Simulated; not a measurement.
Here is an unrelaxed guess for MnIr.

Space group Fm-3m (No. 225). a = 4.445 Å, b = 4.445 Å, c = 4.445 Å, α = 90.00°, β = 90.00°, γ = 90.00°
```csv
atom,site,symmetry,x,y,z
Mn,4a,m-3m,0.0000,0.0000,0.0000
Ir,4b,m-3m,0.5000,0.0000,0.0000
```

Method: DFT PBE, scalar-relativistic, plane waves, PAW. Settings: cutoff 420 eV, Γ-centred mesh 6×6×6 on the computed 2-atom cell, Gaussian smearing of 0.10 eV; collinear spin from starting moments 4.0 0.0 μB.

The zero of energy is the elements' standard structures at the same level; no fitted shifts are applied.

Problem. How far from equilibrium is it?

Solution. The pressure is 124.3 GPa (it wants to expand), the largest force is 0.00 eV/Å (symmetry fixes the atoms), and the energy is +1.97 eV/atom against the elements. The shortest distance is 2.22 Å.

Problem. Is it a good guess?

Solution. A poor one: relaxing gains about 1.3 eV/atom (the start's value is from the coarse mesh, so the gain is rough) in 13 ionic steps and ends at +0.70 eV/atom on the finer mesh. The symmetry stays Fm-3m (No. 225). The end has the rock salt type. The volume per atom grows by 41.7 %, from 11.0 to 15.6 Å³. The shortest distance goes from 2.22 Å (Mn–Ir) to 2.50 Å (Mn–Ir). Conventional cell: a = 4.993 Å. Mn is surrounded by 6 Ir at 2.50 Å; Ir has 6 Mn at 2.50 Å.

The last run used collinear spin, a 20×20×20 mesh for its 2-atom cell and Gaussian smearing of 0.10 eV. These runs have no spin–orbit coupling, which can matter for Ir. Another magnetic order may lie lower. The relaxation can't lower the symmetry of the start, and the grade says only how near the guess is to its own end. A structure relaxed within its symmetry needn't be a true minimum. Another cell of MnIr relaxed alike, in P4/mmm (a cell as deposited in COD), lies 0.82 eV/atom lower, so this cell isn't the stable form at this level.

Wall time of the runs with 2 atoms in the input, where recorded: PBE single point, 1.1 s; PBE cell relaxation (3 runs), 7.4 s to 3.4 min each. They ran on one thread of Intel Xeon 6975P-C (Granite Rapids). Launch command: `dft run input.yaml --threads 1 --pin off --max-ram 2560MiB --backend cpu --events-out ev --progress --plain --runs-dir out`. This isn't a like-for-like benchmark. The hosts were shared with other jobs. The program was a development build.
